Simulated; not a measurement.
Crystal: BaThO3.

```
Th Ba O
1.0
     4.48000    0.00000    0.00000
     0.00000    4.48000    0.00000
     0.00000    0.00000    4.48000
Th Ba O
1 1 3
Direct
  0.50000 0.50000 0.50000
  0.00000 0.00000 0.00000
  0.50000 0.00000 0.50000
  0.00000 0.50000 0.50000
  0.50000 0.50000 0.00000
```

| Quantity | Value |
| --- | --- |
| Program | unnamed code |
| Task | single point |
| Functional | PBE |
| Potentials or basis | built-in PAW |
| Cutoff | 420 eV (not typed: the program's choice for these potentials) |
| k mesh | 6 × 6 × 6 |
| Occupations | fermi-dirac, width 0.05 eV |
| Spin | no spin polarisation |

On this cell: pressure 9.7 GPa; largest force zero by symmetry; band gap on the k mesh 3.00 eV, direct.

The same run follows on a disturbed copy (atoms moved at random, drawn with an rms of 0.05 Å):

```xyz
5
Lattice="4.4800 0.0000 0.0000 0.0000 4.4800 0.0000 0.0000 0.0000 4.4800" Properties=species:S:1:pos:R:3 pbc="T T T"
Th    2.1998    2.2372    2.2126
Ba   -0.0192   -0.0232   -0.0333
O     2.2651    0.0158    2.2470
O     0.0065    2.2496    2.2403
O     2.2615    2.2295    0.0190
```

Problem. What does the disturbed cell give?

Solution. The energy moves by +6.3 meV/atom; pressure 9.9 GPa; largest force 0.984 eV/Å; band gap on the k mesh 2.98 eV, direct.

Forces on the atoms (eV/Å):
```
Th   0.721  0.201  0.639
Ba  -0.156  0.028 -0.043
O    0.046 -0.319  0.067
O   -0.655  0.053  0.062
O    0.045  0.037 -0.724
```

Stress tensor (GPa, compression positive):
```
10.02 -0.03 -0.08
-0.03  9.69  0.00
-0.08  0.00  9.92
```

Caveats: spin-orbit coupling is left out, which moves the levels of the heavy elements.

A k mesh can miss the band edges.

Cost: of two timed runs behind this (PBE single point; inputs of 5 atoms), the shorter needed 3.7 s of wall time and the longer 15 s, on 2 threads of Arm Neoverse V2. Launch command: `dft run input.yaml --threads 2 --pin off --max-ram 5120MiB --backend cpu --events-out ev --progress --plain --runs-dir out`. The hosts were shared, and the program was a development build.
